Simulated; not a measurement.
# How the functional moves the response of ZnS (P6_3mc) (PBEsol, LDA and r²SCAN)

```yaml
crystal:
  lattice:
    - [3.78158, 0.00000, 0.00000]
    - [-1.89079, 3.27494, 0.00000]
    - [0.00000, 0.00000, 6.20896]
  atoms:
    - { symbol: Zn, position: [0.33333, 0.66667, 0.00544] }
    - { symbol: Zn, position: [0.66667, 0.33333, 0.50544] }
    - { symbol: S, position: [0.33333, 0.66667, 0.37956] }
    - { symbol: S, position: [0.66667, 0.33333, 0.87956] }
```

This cell (19.22 Å³ an atom) was relaxed by PAW under PBEsol, and each functional gets its own cell relaxed so. Quantity: Kohn-Sham band edges (generalised Kohn-Sham for r²SCAN; the gap between refined extrema, the direct gap on the fine mesh).

Runs: (1) PBEsol, all-electron LAPW, scalar-relativistic; k mesh 8×8×4, fixed occupations, basis error target 1 meV/atom. (2) LDA, all-electron LAPW, scalar-relativistic; k mesh 6×6×4, fixed occupations, basis error target 1 meV/atom. (3) r²SCAN, all-electron LAPW, scalar-relativistic; k mesh 6×6×4, fixed occupations, basis error target 1 meV/atom.

Under PBEsol: gap = 2.16 eV, least direct gap = 2.16 eV, electron conductivity mass = 0.171 mₑ, ε∞ without local fields (PAW) = 6.46.

Q: Which way does LDA move the volume, and by how much?

A: a = 3.738, c = 6.143 Å, 18.59 Å³ an atom: 3.3 % smaller.

Q: What does LDA give for these quantities?

A: 

```tsv
quantity	PBEsol	LDA	change
gap	2.16 eV	2.19 eV	+2 %
least direct gap	2.16 eV	2.19 eV	+2 %
electron conductivity mass	0.171 mₑ	0.171 mₑ	under 1 %
ε∞ without local fields (PAW)	6.46	6.61	+2 %
```

Q: Which way does r²SCAN move the volume, and by how much?

A: a = 3.806, c = 6.247 Å, 19.59 Å³ an atom: 1.9 % larger.

Q: What does r²SCAN give for these quantities?

A: 

```
                     quantity    PBEsol    r²SCAN  change
                          gap   2.16 eV   2.78 eV   +29 %
             least direct gap   2.16 eV   2.78 eV   +29 %
   electron conductivity mass  0.171 mₑ  0.196 mₑ   +15 %
ε∞ without local fields (PAW)      6.46      5.60   -13 %
```

Caveats: semilocal gaps are low, and light masses and ε∞ follow the gap; wurtzite ZnS is metastable at ambient conditions.

Cost: 9 timed runs behind this (inputs of 4 atoms) needed 13 s to 3 min of wall time each (median 1.9 min), on 1 to 2 threads of various Arm Neoverse and Intel Xeon processors. For example: PBEsol band structure (2 runs), 76 s to 2 min each on 2 threads; LDA band structure (2 runs), 1.9 min each on one thread; r2SCAN band structure (2 runs), 2.2 to 3 min each on 2 threads. Launch command of the longest: `dft run input.yaml --threads 2 --pin off --max-ram 6144MiB --backend cpu --events-out ev --progress --plain --runs-dir out`. This isn't a like-for-like benchmark. The hosts were shared, so the times are rough. The program was a development build.
